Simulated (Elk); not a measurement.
# SnP: spectra and momentum densities in Elk, part 2 of 2

Aim: an all-electron ground state, then a pass on a fine mesh and the responses that follow from it, each started from the saved state. Runs: reference run (Elk).

Elk 11.2.3, locally patched; DFT PBEsol; atomic units in input and logs. The steps go on from the part before.

**6. Reference run, Compton profiles, Elk**

Input file elk.in:

```
tasks
  1
  170

xctype
  22

rgkmax
  7.5

gmaxvr
  14.0

lmaxapw
  9

lmaxo
  7

lmaxi
  2

nrmtscf
  1.5

lradstp
  4

nempty
  4

epspot
  1e-06

epsengy
  0.0001

maxscl
  1

swidth
  0.001

lorbcnd
  .true.

nxlo
  3

hkmax
  8

sppath
  './'

avec
  -3.61977039172 3.61977039172 5.63421844057
  3.61977039172 -3.61977039172 5.63421844057
  3.61977039172 3.61977039172 -5.63421844057

atoms
  2
  'Sn.in'
  1
  0.000000000000 0.000000000000 0.000000000000   0.000 0.000 0.000
  'P.in'
  1
  0.428000000000 0.428000000000 0.000000000000   0.000 0.000 0.000

ngridk
  10 10 10
```

Later starts in the same folder change the input so (the last one is shown):

elk.in, as its differences from that of step 6:

```diff
@@ -1,4 +1,3 @@
 tasks
-  1
-  170
+  171
 
@@ -38,3 +37,3 @@
 maxscl
-  1
+  150
 
@@ -71 +70,6 @@
   10 10 10
+
+plot1d
+  2 17
+  0.0 0.0 0.0
+  3.5868548611 3.5868548611 -3.5868548611
```

On the command line:

```
$ OMP_NUM_THREADS=1 elk
```

Standard output:

```text
┌─────────────────────────────────┐
│ Elk code version 11.2.3 started │
└─────────────────────────────────┘

Info(readinput): the functional depends on the density's gradient
 twice the muffin-tin radial points are taken where nrmtscf is not given

┌──────────────────┐
│ Current task : 1 │
└──────────────────┘

Warning(gndstate): core states of species 1 leak from the muffin-tin :   0.2196482926E-03

Warning(gndstate): core states of species 2 leak from the muffin-tin :   0.8437199871E-03

┌────────────────────┐
│ Current task : 170 │
└────────────────────┘

Info(writeemd): electron momentum density written to EMD.OUT
 for all H+k-vectors up to |H+k| < hkmax

┌──────────────────┐
│ Elk code stopped │
└──────────────────┘
```

INFO.OUT:

```text
┌─────────────────────────┐
│ Elk code version 11.2.3 │
└─────────────────────────┘

All units are atomic (Hartree, Bohr, etc.)

┌──────────────────────────────────────────┐
│ Ground-state run resuming from STATE.OUT │
└──────────────────────────────────────────┘

Lattice vectors :
  -3.619770392       3.619770392       5.634218441
   3.619770392      -3.619770392       5.634218441
   3.619770392       3.619770392      -5.634218441

Reciprocal lattice vectors :
  0.2591700484E-16  0.8678983233      0.5575915607
  0.8678983233      0.2591700484E-16  0.5575915607
  0.8678983233      0.8678983233      0.1690145428E-16

Unit cell volume      :    295.2947452
Brillouin zone volume :   0.8400088977

Muffin-tin inner radius fraction :   0.1000000000E-01

Nuclei treated as point charges

Species : 1 (Sn)
 parameters loaded from : Sn.in
 name : tin
 nuclear charge    :   -50.00000000
 electronic charge :    50.00000000
 atomic mass :    216395.0922
 muffin-tin radius :    2.400000000
 number of radial points in muffin-tin :    897
 inner part over the whole radius :   0.9334034672E-02
 number on inner part of muffin-tin    :    641
 approximate nuclear radius :   0.8828114845E-04
 number of mesh points to nuclear radius :    338
 atomic positions (lattice), magnetic fields (Cartesian) :
  1 :   0.00000000  0.00000000  0.00000000    0.00000000  0.00000000  0.00000000

Species : 2 (P)
 parameters loaded from : P.in
 name : phosphorus
 nuclear charge    :   -15.00000000
 electronic charge :    15.00000000
 atomic mass :    56461.71230
 muffin-tin radius :    2.030000000
 number of radial points in muffin-tin :    597
 inner part over the whole radius :   0.9019596104E-02
 number on inner part of muffin-tin    :    417
 approximate nuclear radius :   0.6081821256E-04
 number of mesh points to nuclear radius :    199
 atomic positions (lattice), magnetic fields (Cartesian) :
  1 :   0.42800000  0.42800000  0.00000000    0.00000000  0.00000000  0.00000000

Total number of atoms per unit cell :    2
Total muffin-tin volume :    92.94685447
 ratio of muffin-tin to unit cell volume :   0.3147595952

Spin treatment :
 spin-unpolarised

Number of Bravais lattice symmetries :   16
Number of crystal symmetries         :    8
Crystal has no inversion symmetry
Complex Hermitian eigensolver will be used

k-point grid :     10    10    10
k-point offset :    0.000000000       0.000000000       0.000000000
k-point set is reduced with full crystal symmetry group
Total number of k-points :      180

Muffin-tin radius times maximum |G+k| :    7.500000000
 using average radius
Maximum |G+k| for APW functions       :    3.386004515
Maximum (1/2)|G+k|²                   :    5.732513287
Maximum |G| for potential and density :    14.00000000
Constant for pseudocharge density :    8
 order of it for each species :   15  15
 order of it for pair densities of each species (exact exchange by exxq0 0: 16) :   13   9
Radial integration step length :    4

G-vector grid sizes :     35    35    35
Number of G-vectors :    13637

Maximum angular momentum used for
 APW functions            :    9
 outer part of muffin-tin :    7
 inner part of muffin-tin :    2

Total nuclear charge    :   -65.00000000
Total core charge       :    40.00000000
Total valence charge    :    25.00000000
Total excess charge     :    0.000000000
Total electronic charge :    65.00000000

Effective Wigner radius, rₛ :    1.027427654

Number of empty states         :      8
Total number of valence states :     21
Total number of core states    :     40

Conduction state local-orbitals added automatically
Third-order local-orbitals added for an l without core states : F
Total number of local-orbitals :    209

Exchange-correlation functional :     22     0     0
 PBEsol, Phys. Rev. Lett. 100, 136406 (2008)
 gradient requirement :    1
 generalised gradient approximation (GGA)

Smearing type :    3
 Fermi-Dirac
Smearing width :   0.1000000000E-02
Effective electronic temperature (K) :    315.7750248

Mixing type :    3
 Broyden mixing, J. Phys. A: Math. Gen. 17, L317 (1984)

Potential read in from STATE.OUT

┌──────────────────────────────┐
│ Self-consistent loop started │
└──────────────────────────────┘

┌─────────────────┐
│ Loop number : 1 │
└─────────────────┘

Reached self-consistent loops maximum

Energies :
 Fermi                       :     0.26726525372547
 sum of occupied eigenvalues :     -3915.9313240618
 electron kinetic            :      6844.3480080730
 core electron kinetic       :      6598.0765012965
 Coulomb                     :     -13177.013518812
 Coulomb potential           :     -10516.948622147
 nuclear-nuclear             :     -665.08764334770
 electron-nuclear            :     -14518.790565774
 Hartree                     :      2006.8646903094
 Madelung                    :     -7918.5392077391
 xc potential                :     -243.33070998827
 exchange                    :     -181.46977388020
 correlation                 :     -3.7413474444225
 electron entropic           :    -0.32629725881656E-04
 total energy                :     -6517.8766646937

Density of states at Fermi energy :    10.64515026
 (states/Hartree/unit cell)

Estimated indirect band gap :   0.4479226298E-02
 from k-point 163 to k-point 113
Estimated direct band gap   :   0.5537749179E-01
 at k-point 6

Charges :
 core                        :    40.00000000
 valence                     :    25.00000000
 interstitial                :    4.574277187
 muffin-tins (core leakage)
  species : 1 (Sn)
   atom 1                    :    47.63656263     (  0.2196482926E-03)
  species : 2 (P)
   atom 1                    :    12.78916019     (  0.8437199871E-03)
 total in muffin-tins        :    60.42572281
 total calculated charge     :    64.99871527
 total charge                :    65.00000000
 error                       :   0.1284727510E-02

┌──────────────────────────────┐
│ Self-consistent loop stopped │
└──────────────────────────────┘

Warning : core states of species 1 leak from the muffin-tin :   0.2196482926E-03

Warning : core states of species 2 leak from the muffin-tin :   0.8437199871E-03
```

Wall time 3.6 min (1 thread of Arm Neoverse V1, shared host); peak memory 0.13 GiB.

Compton profiles of the valence electrons along Cartesian directions, one start of task 171 for each (the time above is their sum). J(p) is Elk's output over the volume of the zone, p in 1/bohr, momenta cut at hkmax = 8:

```tsv
p	J x	J y	J z
0.0	9.216	9.216	9.218
0.2	8.871	8.871	8.707
0.5	7.654	7.654	7.658
0.8	5.699	5.699	5.942
1.0	3.704	3.704	3.672
1.2	3.098	3.098	3.133
1.5	2.727	2.727	2.721
1.8	2.328	2.328	2.339
2.0	1.932	1.932	1.927
2.2	1.576	1.576	1.556
2.5	1.230	1.230	1.217
2.8	0.932	0.932	0.936
3.0	0.708	0.708	0.716
3.2	0.528	0.528	0.531
3.5	0.383	0.383	0.390
3.8	0.276	0.276	0.273
4.0	0.202	0.202	0.198
```

**7. The runs together**

| run | mesh | volume (Å³/atom) | gap (eV) | direct gap (eV) |
| --- | --- | --- | --- | --- |
| PBEsol | 16×16×16 | 21.88 | none | – |

**8. Results**

This closing draws on all 2 parts.

| quantity | value |
| --- | --- |
| gap, PBEsol | none |
| strongest local maximum of Im εxx and peak of the loss along x, PBEsol, independent particles | 2.2 and 16.1 eV |
| J(0) along x | 9.22 |

What this shows: There is no gap at this level. Spectra are summed at the mesh's points alone, so fine wiggles come from the mesh. Cautions: coarse k mesh.
